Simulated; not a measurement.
EuCoGe3, 5 atoms in the cell. The typed cell holds 5 atoms: a = 5.787 Å, b = 5.787 Å, c = 5.787 Å, α = 136.51°, β = 136.51°, γ = 63.20°. The cell is a database's computed one. The cell isn't the ideal one: atoms moved at random, drawn with an rms of 0.05 Å.

```yaml
Program: an electronic-structure code
Task: single point
Functional: PBE
Potentials_or_basis: built-in PAW
Cutoff: "420 eV (not typed: the program's choice for these potentials)"
k_mesh: 9 × 9 × 9
Occupations: fermi-dirac, width 0.05 eV
Spin: collinear spin, ferromagnetic start
Starting_moments: "[7.0, 0.0, 0.0, 0.0, 2.0] μB"
```

Potentials or basis: built-in PAW.

Launch:

```bash
$ dft run input.yaml --threads 2 --pin off --max-ram 5120MiB --backend cpu --events-out ev --progress --plain --runs-dir out
```

Hardware: 2 threads of Arm Neoverse V1, on a shared host.

Task: Estimate the wall time of this run.

Result: Wall time 7.3 min on 2 threads of Arm Neoverse V1 (shared host), peak memory 2.1 GiB. Counts: scf iterations 16, plane waves 1753, k points 365, bands 51.
